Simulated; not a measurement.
CoSi2:

```xyz
3
Lattice="0.0000 2.6780 2.6780 2.6780 0.0000 2.6780 2.6780 2.6780 0.0000" Properties=species:S:1:pos:R:3 pbc="T T T"
Co    0.0000    0.0000    0.0000
Si    4.0170    4.0170    4.0170
Si    1.3390    1.3390    1.3390
```

Program: an electronic-structure code. Alike in all runs: task single point; level PBEsol; potentials or basis built-in PAW; cell as given; cutoff (eV) 420; smearing fermi-dirac 0.05 eV.

Problem. Order these runs on this cell by their pressure, lowest first.
A. spin collinear, ferromagnetic start; fixed moment (μB) 1.5; k mesh 7 × 7 × 7
B. spin collinear, ferromagnetic start; fixed moment (μB) 3.0; k mesh 7 × 7 × 7
C. spin off; k mesh 9 × 9 × 9
D. spin collinear, ferromagnetic start; fixed moment (μB) 4.0; k mesh 7 × 7 × 7
E. spin collinear, ferromagnetic start; fixed moment (μB) 2.5; k mesh 7 × 7 × 7

Solution. C (-4.4 GPa), A (5.1 GPa), E (15.0 GPa), B (20.4 GPa), D (31.1 GPa).

Caveats: the PAW data sets come from PBE, with cores solved anew for the run's functional, which leaves a small shift of forces and pressure; the total moment is fixed, so each spin has its own Fermi level (some runs); the thresholds are loose for stress (some runs); the pressure on the cell as given is tens of GPa (some runs).

Timing: 5 timed runs behind this (PBEsol single point; inputs of 3 atoms) took 0.99 to 1.9 s of wall time each (median 1.7 s), on 2 threads of AMD EPYC 7R13 (Zen 3). Launch command: `dft run input.yaml --threads 2 --pin off --max-ram 5632MiB --backend cpu --events-out ev --progress --plain --runs-dir out`. The hosts were shared, so the times are rough. The program was a development build.
